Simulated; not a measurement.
# TbGa2 (P6/mmm): reference runs, part 2 of 2

## 3. Single point, PBE, collinear spin, ferromagnetic start (atoms moved at random, drawn with an rms of 0.05 Å)

Contents of input.yaml:

```yaml
crystal:
  lattice:
    - [4.209, 0.0, 0.0]
    - [-2.1045, 3.6451009245, 0.0]
    - [0.0, 0.0, 4.095]
  atoms:
    - { symbol: Tb, position: [0.002736, -0.00547, 0.00807], spin: 6.0 }
    - { symbol: Ga, position: [0.683792, 0.330117, 0.49851] }
    - { symbol: Ga, position: [0.331604, 0.669886, 0.50068] }
hamiltonian:
  xc: pbe
  pseudopotentials: { kind: paw }
magnetization:
  spin_polarized: true
kpoints:
  mp_grid: { grid: [7, 7, 7] }
scf:
  occupations: { method: fermi_dirac, width: 0.05 }
output:
  forces: true
  stress: true
  eigenvalues: true
```

Potentials or basis: built-in PAW.

Launch:

```bash
$ dft run input.yaml --threads 2 --pin off --max-ram 5120MiB --backend cpu --events-out ev --progress --plain --runs-dir out
```

Standard output:

```text
Warning: where this run starts from atoms, the 4f shell of Tb (site 0, from 0) starts with a moment of 5.55 μB, by Hund's first rule and in the place of the 6.00 μB that the deck gives it, the electrons of either spin spread evenly over its orbitals. The first iterations hold it so, then one of them chooses the order of the orbitals in the run's own bands; that SCF has its whole band count from the start. To start from spheres of the given moment, with no order chosen, type scf.initial_density.shell_occupations: []
Warning: RAYON_NUM_THREADS=2 ignored (pool sized by the plan → 2); use --threads N
Engine: dft, x86_64-unknown-linux-gnu
Pseudopotentials: kind: paw
Pseudopotential: Tb, paw, valence charge 19, recommended cutoff 420 eV (normal), Tb.paw
Pseudopotential: Ga, paw, valence charge 13, recommended cutoff 420 eV (normal), Ga.paw
Functional definition: PBE
  parameter kappa = 0.804
  parameter beta = 0.06672455060314922
  exchange = pbe_x(kappa = kappa, mu = beta*pi^2/3)
  correlation = pbe_c(beta = beta)
Crystal: 3 atoms, lattice volume = 62.826 Å³
Basis set: ecut = 420 eV, 1207 PW (Γ), exchange–correlation on 60×60×60 points (8 copies of the dense FFT grid, shifted against one another)
Bands: 31, of which v1, the nominal top of the filled ones, is band 23 counted from 1 (22 counted from 0)
Symmetry: 1 space group operations
Space group: P1 (ITA 1), of the structure as read, at distance tolerance 4.0e-5 Å
Magnetic group: BNS 1.1 (UNI 1), of the structure as read, at distance tolerance 4.0e-5 Å
k-points: 172 of 343 (time reversal used)
Non-local potential: Tb, projectors of the file, l = 0: 3, l = 1: 2, l = 2: 2, l = 3: 3
Non-local potential: Ga, projectors of the file, l = 0: 2, l = 1: 2, l = 2: 3, l = 3: 1
PAW form: soft (Blöchl's): semilocal exchange-correlation on the pseudo side does not see the compensation charge
PAW one-centre angular grid: Tb, 590 points (default); XC on 64 Gauss nodes
PAW one-centre angular grid: Ga, 590 points (default); XC on 64 Gauss nodes
Initial density: superposition of atomic densities (chi_scale 0.1, normalization cell)
Initial wavefunctions: pseudopotential atomic-orbital guess
Functional: x = pbe(κ = 0.804, μ = 0.2195149727645171), c = pbe(β = 0.06672455060314922)
SCF iter   1: F=—  HF=-17513.502227 eV  |F-HF|=—  |Δ(HF+E_count)|=         —  Δρ=3.23e-2 (↑1.47e-2 ↓3.23e-2)  dr2=9.98e-1  dr2_m=1.28e-1  M=5.768 μB ∫|m|=5.794 μB  β_m=0.30  ethr=3.10e-3  ⟨swp⟩=6.0  Hψ=45798  notcnv=0  defer=3
preconditioner: auto → Kerker (q_TF=auto, 2.581 Å⁻¹)  [metal: Δε(μ)=0.027 eV  Ē_g=13.753 eV  σ=0.050 eV  W_gap=0.13  n_scr=20 (ndim 8)  ℏωp=30.7 eV  f_vac=0.000  D(μ)=0.70/eV (n_scr^D=0)]
spin=Collinear: Kerker preconditioning applied to the charge; magnetization (m = ρ↑ − ρ↓) channel mixes plain (no charge-response kernel on spin).
[... 26 lines left out ...]
Magnetization: 5.9915 μB (25.4957 up, 19.5043 down)
Absolute magnetization: 6.0341 μB (∫|ρ↑−ρ↓|, with the PAW one-centre terms)
Spin contamination: 0.0485 ħ² per cell (⟨S²⟩ above its minimum at these occupations)
Per-site moments (μB) at R_I (Å): [(5.894347086009395, 1.2865038411903291), (-0.006015997448979154, 0.9744489872905687), (-0.006165028634203328, 0.9744489872905687)]
Free energy (F): -17511.576548 eV
Harris-Foulkes:  -17511.576548 eV  (|F-HF|=5.29e-9)
Internal energy: -17511.538042 eV  (E = F + TS)
E sigma→0 (E₀):  -17511.557295 eV
Entropy (-TS):   -0.038506 eV (-12.835 meV/atom)
Fermi energy:    12.018590 eV
--- Per-component energies (eV) ---
  E_band       = -30.381338
  E_kinetic    = 586.009290
  E_local      = -6268.130225  (includes V_loc(G=0)·N_el)
  E_nonlocal   = 1508.120532
  E_hartree    = 2781.339867
  E_xc         = -329.920591
  E_vxc        = -324.275519  (∫ρ·V_xc dr)
  E_paw        = -10687.541633  (= ΣΔE_a)
  E_vpaw       = -1094.780384  (= ΣTr[D̂ρ^β])
  E_aug_tail   = -0.000234  (compensation charges beyond the density's cutoff)
  E_ewald      = -5101.415049
  E_smearing   = -0.038506  (= −TS)
  E_closure    = 0.000000  (closes the sum)
  Σ components = -17511.576548   (vs F -17511.576548, Δ=0.00e0)
--- Forces (eV/Å), atoms counted from 1 ---
  atom   1  Tb     0.03709188     0.08623937    -0.12701482
  atom   2  Ga    -0.84227583     0.09170082     0.06208777
  atom   3  Ga     0.80518049    -0.17793827     0.06492571
  max |Σ_I F_I| component: 3.46e-6 eV/Å
--- Stress (GPa, compression-positive) ---
        2.586773       1.442026      -0.011258
        1.442032       3.089359      -0.029571
       -0.012669      -0.029129       1.286682
  P = ⅓ Tr σ = 2.3209 GPa (23.209 kbar)
--- Band table (eV; the first three rows and the last of 344) ---
  k-point 0 ↑: bands = ["-34.0400", "-10.6694", "-10.6019", "-10.5989", "-2.7610", "-2.6541", "-2.6337", "-2.6004", "-2.5622", "-2.4707", "-2.4390", "-2.3575", "-2.2989", "-2.2719", "2.2077", "7.7395", "7.7528", "7.7919", "7.7987", "7.8257", "7.8269", "8.6624", "10.9531", "11.2646", "11.7690", "12.2503", "13.2706", "15.1135", "15.1951", "15.8007", "16.3607"]
  k-point 1 ↑: bands = ["-34.0393", "-10.6947", "-10.5999", "-10.5967", "-2.7581", "-2.6538", "-2.6360", "-2.5993", "-2.5643", "-2.4735", "-2.4416", "-2.3551", "-2.2974", "-2.2687", "2.3876", "7.7338", "7.7469", "7.7953", "7.8004", "7.8238", "7.8270", "8.6552", "10.4355", "11.1394", "11.4571", "13.1808", "13.4034", "14.0432", "14.3090", "16.5234", "16.7814"]
  k-point 2 ↑: bands = ["-34.0379", "-10.7509", "-10.5951", "-10.5918", "-2.7518", "-2.6529", "-2.6411", "-2.5967", "-2.5691", "-2.4793", "-2.4472", "-2.3502", "-2.2943", "-2.2616", "2.8562", "7.7193", "7.7322", "7.8057", "7.8079", "7.8189", "7.8271", "8.5801", "8.9276", "11.6725", "12.0051", "13.1049", "13.4131", "13.7737", "14.3288", "15.2478", "15.4735"]
  k-point 171 ↓: bands = ["-31.4409", "-8.8402", "-8.8074", "-8.7586", "-2.8930", "-2.8080", "-2.6319", "-2.6301", "-2.5478", "-2.3872", "-2.3592", "-2.2928", "-2.2545", "-2.1709", "4.0782", "7.0019", "9.6650", "11.3535", "11.8729", "12.1443", "12.1993", "12.2435", "12.5485", "12.6683", "12.6828", "13.1188", "14.2773", "15.8722", "16.3908", "16.5503", "17.8756"]
```

It took 76 s on 2 threads of AMD EPYC 7B13 (Zen 3), shared host; peak memory 0.8 GiB.

Results:

* Free energy: -17511.5765 eV
* Pressure: 2.3 GPa
* Band gap on the k mesh: none (metal or under the smearing width)
* Net moment: 5.99 μB per cell
* Absolute moment: 6.03 μB per cell
* Site moments: Tb +5.89; Ga -0.01 μB

Levels at points of the mesh, in eV from the Fermi level:
Spin up:
```tsv
k point	band 23	band 24	band 25	band 26	band 27	band 28
(0.00, 0.00, 0.00)	-1.07	-0.75	-0.25	0.23	1.25	3.09
```
Spin down:
| k point | band 15 | band 16 | band 17 | band 18 | band 19 | band 20 | band 21 | band 22 | band 23 | band 24 |
| --- | --- | --- | --- | --- | --- | --- | --- | --- | --- | --- |
| (0.00, 0.00, 0.00) | -9.74 | -0.90 | -0.56 | -0.54 | -0.28 | 0.15 | 0.21 | 0.22 | 0.57 | 0.60 |

Caveat: the magnetic or orbital state may not be the lowest; spin-orbit coupling is left out, which moves the levels of the heavy elements; without U or exact exchange the f levels are misplaced, which can close gaps and shift moments and volumes. The state reached can hang on the start; a lower one may exist.
